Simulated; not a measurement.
**Trial inputs on CaFe2P2**

All trials start from this input:

```yaml
crystal:
  lattice:
    - [-1.9275, 1.9275, 4.9925]
    - [1.9275, -1.9275, 4.9925]
    - [1.9275, 1.9275, -4.9925]
  atoms:
    - { symbol: Ca, position: [0.0, 0.0, 0.0] }
    - { symbol: Fe, position: [0.75, 0.25, 0.5], spin: 4.0 }
    - { symbol: Fe, position: [0.25, 0.75, 0.5], spin: 4.0 }
    - { symbol: P, position: [0.3643, 0.3643, 0.0] }
    - { symbol: P, position: [0.6357, 0.6357, 0.0] }
basis:
  ecutwfc: 420
kpoints:
  mp_grid: { grid: [6, 6, 6] }
hamiltonian:
  xc: pbe
scf:
  occupations: { method: gaussian, width: 0.1 }
  lower_state_search: "off"
output:
  forces: true
  stress: true
  eigenvalues: true
  populations: true
magnetization:
  spin_polarized: true
```

Command:

```bash
dft run input.yaml --threads 1 --pin off --max-ram 1331MiB --backend cpu --events-out ev --progress --plain --runs-dir out
```

The run converges in 20 SCF iterations on 30 irreducible k-points: pressure -4.91 GPa, largest force 0.876 eV/Å, no gap, cell moment 0.00 μB. It warns that the starting moments were lost.

The inputs are trials, many of them unsound on purpose. Their numbers show the effect of the settings and aren't properties of the material. Each trial's input is given as a difference from the reference's; energies are extrapolated to zero smearing where there is one, and pressure is positive in compression.

**Question.** Trial 1 (volume scaled far):

```diff
 crystal:
   lattice:
-    - [-1.9275, 1.9275, 4.9925]
-    - [1.9275, -1.9275, 4.9925]
-    - [1.9275, 1.9275, -4.9925]
+    - [-1.4201941427, 1.4201941427, 3.6785054514]
+    - [1.4201941427, -1.4201941427, 3.6785054514]
+    - [1.4201941427, 1.4201941427, -3.6785054514]
   atoms:
-    - { symbol: Fe, position: [0.75, 0.25, 0.5], spin: 4.0 }
-    - { symbol: Fe, position: [0.25, 0.75, 0.5], spin: 4.0 }
+    - { symbol: Fe, position: [0.75, 0.25, 0.5] }
+    - { symbol: Fe, position: [0.25, 0.75, 0.5] }
 kpoints:
-  mp_grid: { grid: [6, 6, 6] }
+  mp_grid: { kspacing: 1.3 }
 hamiltonian:
-  xc: pbe
+  xc: rpbe
 scf:
-  lower_state_search: "off"
+  max_iter: 72
 output:
-  populations: true
-magnetization:
-  spin_polarized: true
```

What happens?

**Answer.** The run converges in 8 SCF iterations on 6 irreducible k-points: pressure 849 GPa, largest force 25.795 eV/Å, no gap. Forces of RPBE on these PAW sets can be off by 10 %.

**Question.** Trial 2:

```diff
 crystal:
   atoms:
-    - { symbol: Fe, position: [0.75, 0.25, 0.5], spin: 4.0 }
-    - { symbol: Fe, position: [0.25, 0.75, 0.5], spin: 4.0 }
+    - { symbol: Fe, position: [0.75, 0.25, 0.5] }
+    - { symbol: Fe, position: [0.25, 0.75, 0.5] }
 kpoints:
-  mp_grid: { grid: [6, 6, 6] }
+  mp_grid: { grid: [3, 4, 2] }
 scf:
-  lower_state_search: "off"
 output:
-  populations: true
-magnetization:
-  spin_polarized: true
```

What happens?

**Answer.** The run converges in 7 SCF iterations on 14 irreducible k-points: energy 12.5 meV per atom below the reference, pressure -5.26 GPa, largest force 0.872 eV/Å, no gap. It warns that the mesh lowers the symmetry.

**Question.** Trial 3:

```diff
 crystal:
   atoms:
-    - { symbol: Fe, position: [0.75, 0.25, 0.5], spin: 4.0 }
-    - { symbol: Fe, position: [0.25, 0.75, 0.5], spin: 4.0 }
+    - { symbol: Fe, position: [0.75, 0.25, 0.5] }
+    - { symbol: Fe, position: [0.25, 0.75, 0.5] }
 kpoints:
-  mp_grid: { grid: [6, 6, 6] }
+  mp_grid: { grid: [2, 2, 2], shift: [0, 0, 0.5] }
 scf:
-  lower_state_search: "off"
 output:
-  populations: true
-magnetization:
-  spin_polarized: true
```

What does the program give?

**Answer.** The run converges in 7 SCF iterations on 3 irreducible k-points: energy 1.34 meV per atom below the reference, pressure -3.98 GPa, largest force 0.185 eV/Å, no gap. It warns that the mesh lowers the symmetry.

**Question.** Trial 4 (atoms moved):

```diff
 crystal:
   atoms:
-    - { symbol: Ca, position: [0.0, 0.0, 0.0] }
-    - { symbol: Fe, position: [0.75, 0.25, 0.5], spin: 4.0 }
-    - { symbol: Fe, position: [0.25, 0.75, 0.5], spin: 4.0 }
-    - { symbol: P, position: [0.3643, 0.3643, 0.0] }
-    - { symbol: P, position: [0.6357, 0.6357, 0.0] }
+    - { symbol: Ca, position: [-0.0209745968, 0.0024041361, -0.0363849275] }
+    - { symbol: Fe, position: [0.7439157031, 0.2371711565, 0.4987531825] }
+    - { symbol: Fe, position: [0.2586441923, 0.8036725977, 0.5473082733] }
+    - { symbol: P, position: [0.3737686677, 0.3269154395, -0.0393180974] }
+    - { symbol: P, position: [0.5986920368, 0.59692593, -0.0648038739] }
 basis:
-  ecutwfc: 420
+  ecutwfc: 60
+  ecutrho_ratio: 4
 kpoints:
-  mp_grid: { grid: [6, 6, 6] }
+  mp_grid: { grid: [4, 4, 4] }
 scf:
+  max_iter: 53
 output:
-  populations: true
-magnetization:
-  spin_polarized: true
```

How does this run end?

**Answer.** The run converges in 11 SCF iterations on 36 irreducible k-points: energy 407 eV per atom above the reference, pressure -3385 GPa (unreliable at so low a cutoff), largest force 49.930 eV/Å (unreliable too), no gap. It warns that the cutoff lies under the recommended one, 420 eV for these potentials.

**Question.** Trial 5:

```diff
 crystal:
   atoms:
-    - { symbol: Fe, position: [0.75, 0.25, 0.5], spin: 4.0 }
-    - { symbol: Fe, position: [0.25, 0.75, 0.5], spin: 4.0 }
+    - { symbol: Fe, position: [0.75, 0.25, 0.5] }
+    - { symbol: Fe, position: [0.25, 0.75, 0.5] }
 basis:
+  ecutrho_ratio: 6
+  xc_grid: 4
 kpoints:
-  mp_grid: { grid: [6, 6, 6] }
+  mp_grid: { kspacing: 1.0 }
 scf:
-  occupations: { method: gaussian, width: 0.1 }
-  lower_state_search: "off"
+  occupations: { method: fermi_dirac, width: "0.005 Ry" }
+  convergence: { dr2_threshold: "1e-5 eV" }
 output:
-  populations: true
-magnetization:
-  spin_polarized: true
```

How does this run end?

**Answer.** The run converges in 6 SCF iterations on 6 irreducible k-points: energy 1.37 meV per atom below the reference, pressure -5.03 GPa, largest force 0.834 eV/Å, no gap. It warns that the SCF threshold is loose for the forces; that the SCF threshold is loose for the stress.

**Question.** Trial 6:

```diff
 crystal:
   atoms:
-    - { symbol: Fe, position: [0.75, 0.25, 0.5], spin: 4.0 }
-    - { symbol: Fe, position: [0.25, 0.75, 0.5], spin: 4.0 }
+    - { symbol: Fe, position: [0.75, 0.25, 0.5] }
+    - { symbol: Fe, position: [0.25, 0.75, 0.5] }
 kpoints:
-  mp_grid: { grid: [6, 6, 6] }
+  mp_grid: { kspacing: 1.3 }
 hamiltonian:
+  dispersion: none
 scf:
-  lower_state_search: "off"
+  n_extra_bands: 20
 output:
-  populations: true
-magnetization:
-  spin_polarized: true
```

What happens?

**Answer.** The run converges in 6 SCF iterations on 4 irreducible k-points: pressure -6.74 GPa, largest force 1.253 eV/Å, no gap.

Wall times with 5 atoms in the input: RPBE single point, 2.1 s; PBE single point (6 runs), 2.1 to 44 s each. They ran on one thread (processor not recorded). Each time covers all that its run computed. The program was a development build.
